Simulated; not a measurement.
ZnO: from supercell energies to defect levels (Co on the Zn site)

Computed with DFT PBE, scalar-relativistic, plane waves, PAW. (420 eV cutoff, 2×2×2 k-mesh, shifted by half a step, Gaussian smearing of 0.01 eV, collinear spin)

Host crystal, relaxed:

```
Zn O
1.0
     3.27939    0.00000    0.00000
    -1.63970    2.84004    0.00000
     0.00000    0.00000    5.29323
Zn O
2 2
Direct
  0.66667 0.33333 0.50060
  0.33333 0.66667 0.00060
  0.66667 0.33333 0.87971
  0.33333 0.66667 0.37971
```

The Co on the Zn site was set at (0.667, 0.333, 0.501) of the host cell, in a supercell of 36 sites (444 Å³), relaxed at fixed cell in each charge q, from a start with the atoms near it displaced at random. The host's Kohn–Sham gap is 0.74 eV and its static dielectric constant 10.9 (mean). For each charge: the supercell's free energy over the neutral one with q electrons exchanged at the valence band top, F(q) − F(0) + qE_v; the image-charge term; and the term that aligns the potential far from the defect with the host's.

```json
{"q": "+1", "F(q) − F(0) + qE_v (eV)": "-0.946", "image charge (eV)": "0.247", "alignment (eV)": "0.065"}
{"q": "0", "F(q) − F(0) + qE_v (eV)": "0.000", "image charge (eV)": "0.000", "alignment (eV)": "0.000"}
{"q": "-1", "F(q) − F(0) + qE_v (eV)": "2.145", "image charge (eV)": "0.247", "alignment (eV)": "-0.197"}
```

**Question.** Add the terms and find the levels between neighbouring charges, ε(q/q′) = [A(q′) − A(q)]/(q − q′), with and without the two corrections.

**Answer.** A(q): -0.634 eV for +1, 0.000 eV for 0, 2.195 eV for -1.
| level | corrected (eV over E_v) | uncorrected (eV) |
| --- | --- | --- |
| (+1/0) | 0.63 | 0.95 |
| (0/-1) | 2.19 | 2.14 |

As a check, a point charge in a simple cubic cell of this volume has q²αe²/(2εL) = 0.246 q² eV (e² = 14.40 eV Å, α = 2.837, L = 7.63 Å); the shape of the real cell and the anisotropy of ε can change it somewhat. The term grows as q², so it pushes donor levels down and acceptor levels up.

**Question.** Which of these charges is lowest with the Fermi level at the valence band top, at mid-gap and at the conduction band bottom?

**Answer.** The line A(q) + qE_F that lies lowest gives the charge: +1 at E_F = 0.00 eV, +1 at E_F = 0.37 eV, 0 at E_F = 0.74 eV. (0/-1) falls outside this Kohn–Sham gap, so the change of charge isn't reached within it; the real gap is usually wider and may hold a localised level, while a level that comes from a carrier in the host's bands only marks the band edge and moves with it. In charge -1 the cell has partly filled levels, from a carrier spread over the host's bands, a defect level that the small cell broadens into a band, or a degenerate defect level, so the levels beside it are doubtful. In charge -1 the extra carrier may sit in the host's bands, sampled away from their edge; a term of -1.45 eV would put the level beside it at that edge (it also undoes corrections that don't apply to a spread carrier) and isn't included above. Charges beyond those computed could lie lower near the band edges.

**Question.** The neutral defect forms at 1.74 eV with atoms taken from and returned to the elements. What are the formation energies at those three Fermi levels, and what share of sites would hold the defect at 1200 K with E_F at mid-gap, if the host still stood at that temperature?

**Answer.** E_f = E_f(0) + A(q) + qE_F = 1.11, 1.48, 1.74 eV. In the dilute limit the share is exp(−E_f/k_BT) = exp(−1.479/0.1034) = 6.1×10⁻⁷, leaving out degeneracy and vibrational entropy. Both elements stand at their elemental potentials, a limit that the host or competing compounds often put out of reach. The small cell and the narrow Kohn–Sham gap leave errors of tenths of an eV or more, which change the share by orders of magnitude.

Time and hardware: 7 of the runs behind this (inputs of 2 to 36 atoms) took 4.3 s to 2.7 min of wall time each (median 45 s), on 1 to 4 threads of Intel Xeon 6975P-C (Granite Rapids), where recorded. For example: PBE single point, 4.3 s on 4 threads; PBE relaxation (3 runs), 74 s to 2.7 min each on 4 threads. Launch command of the longest: `dft run input.yaml --threads 4 --pin off --max-ram 10240MiB --backend cpu --events-out ev --progress --plain --runs-dir out`. The times give a sense of scale, and aren't a controlled comparison. Some machines were shared with other jobs. The program was a development build.
